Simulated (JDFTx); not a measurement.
# GaNi under changes of volume

One of the cells (12.019 Å³/atom); the others are scaled copies at fixed shape and fractional positions:

```
CELL_PARAMETERS angstrom
2.88600 0.00000 0.00000
0.00000 2.88600 0.00000
0.00000 0.00000 2.88600
ATOMIC_POSITIONS crystal
Ga 0.00000 0.00000 0.00000
Ni 0.50000 0.50000 0.50000
```

* Program: JDFTx 1.7.0 (patched build)
* Functional: PBE
* Potentials or basis: PseudoDojo-SR-PBE-0.5-standard
* Cutoff: 1333 eV
* Density cutoff: 10667 eV
* k mesh: 9 × 9 × 9
* Occupations: fermi-dirac, width 0.05 eV
* Spin: collinear spin, ferromagnetic start
* Starting moments: [0.0, 1.0] μB

| volume (Å³/atom) | energy over the lowest point (meV/atom) | pressure (GPa) |
| --- | --- | --- |
| 11.298 | 61.05 | 18.8 |
| 11.538 | ? | ? |
| 11.778 | 18.97 | 9.7 |
| 12.019 | 7.41 | 5.9 |
| 12.259 | 1.29 | 2.5 |
| 12.499 | 0.00 | -0.6 |
| 12.740 | 3.03 | -3.3 |

Problem. What does the run at 11.538 Å³/atom give?

Solution. Energy over the lowest point 36.60 meV/atom; pressure 14.0 GPa.

Worked out: A Birch-Murnaghan fit of order 3 (a polynomial in V^(-2/3)) to the other rows has its minimum at 12.45 Å³/atom with B0 = V·E''(V) = 152 GPa and B' = 5.0. It gives 36.60 meV/atom at 11.538 Å³/atom, against the run's 36.60, and -dE/dV = 14.0 GPa, against 14.0.

Energies are extrapolated to zero smearing.

Time and hardware: 7 timed runs behind this (PBE equation of state; inputs of 2 atoms) took 2.9 to 3.3 min of wall time each (median 3.2 min), on one thread of Intel Xeon Platinum 8259CL (Skylake/Cascade Lake). Launch command: `jdftx -c 1 -i GaNi.in -o GaNi.out`. The hosts were shared with other jobs.
